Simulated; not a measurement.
Below is the output of a Python script on the DFT code, driven from Python that makes a convergence test of the k-point mesh of Li₂H₂Pt, space group Immm. Write a script that gives it. Use (first run): LDA, PAW, cutoff 550 eV, 3×3×3 k-points, Methfessel-Paxton smearing of 0.1 eV. The script varies mesh: (3, 3, 3), (5, 5, 5), (6, 6, 6), (8, 8, 8), (10, 10, 10), (12, 12, 12).

```
Li H Pt
1.0
    -1.51059    1.61422    5.01210
     1.51059   -1.61422    5.01210
     1.51059    1.61422   -5.01210
Li H Pt
2 2 1
Direct
  0.63832 0.63832 0.00000
  0.36168 0.36168 0.00000
  0.83527 0.83527 0.00000
  0.16473 0.16473 0.00000
  0.00000 0.00000 0.00000
```

```console
$ python kconv_li2h2pt.py
        mesh  F/atom (eV)  iterations  k-points
   (3, 3, 3)  -2536.53022           6         8
   (5, 5, 5)  -2536.46162           6        27
   (6, 6, 6)  -2536.41660           6        46
   (8, 8, 8)  -2536.42960           8        95
(10, 10, 10)  -2536.43285           7       171
(12, 12, 12)  -2536.43425           7       280
(3, 3, 3): -95.97 meV/atom
(5, 5, 5): -27.37 meV/atom
(6, 6, 6): +17.65 meV/atom
(8, 8, 8): +4.66 meV/atom
(10, 10, 10): +1.40 meV/atom
```

The script that was run (others could print the same):

The script, `kconv_li2h2pt.py`:
```python
'''Convergence of Li2H2Pt with the k-point mesh.'''

import warnings

import dft as az
import pandas as pd


def main() -> None:
    warnings.simplefilter('ignore', az.DeckWarning)

    system = (
        az.Lattice.from_parameters(3.021177, 3.228433, 10.024197, alpha=90, beta=90, gamma=90)
        .space_group(71, hermann_mauguin='Immm')
        .atom('Li', (0.0, 0.0, 0.638319))
        .atom('H', (0.0, 0.0, 0.835266))
        .atom('Pt', (0.0, 0.0, 0.0))
        .primitive()
    )

    calculation = (
        system.calculation()
        .functional('LDA')
        .pseudopotentials('paw')
        .basis(550)
        .occupations('methfessel_paxton')
    )

    rows = []
    for value in [(3, 3, 3), (5, 5, 5), (6, 6, 6), (8, 8, 8), (10, 10, 10), (12, 12, 12)]:
        summary = calculation.kpoints(*value).run(threads=1, backend='cpu').report
        rows.append((value, summary['free_energy_ev'] / len(summary['lattice']['sites']), summary['n_iterations'], summary['n_kpoints']))

    table = pd.DataFrame(rows, columns=['mesh', 'F/atom (eV)', 'iterations', 'k-points'])
    print(table.round(5).to_string(index=False))

    # differences from the last row
    for row in rows[:-1]:
        shift = 1000 * (row[1] - rows[-1][1])
        print(f'{row[0]}: {shift:+.2f} meV/atom' + ('  (within 1 meV)' if abs(shift) < 1 else ''))


if __name__ == '__main__':
    main()
```

Notes:
- The run is spin-unpolarised.
- Spin-orbit coupling, which matters for elements this heavy, is left out.
- The structure comes from a database of computed cells and needn't be a stable or known phase.
- Shifts are counted from the finest mesh, which is itself no proven limit.
- It ran for 32 s on 1 thread of Arm Neoverse V1, on a shared host, peak memory 0.64 GiB.
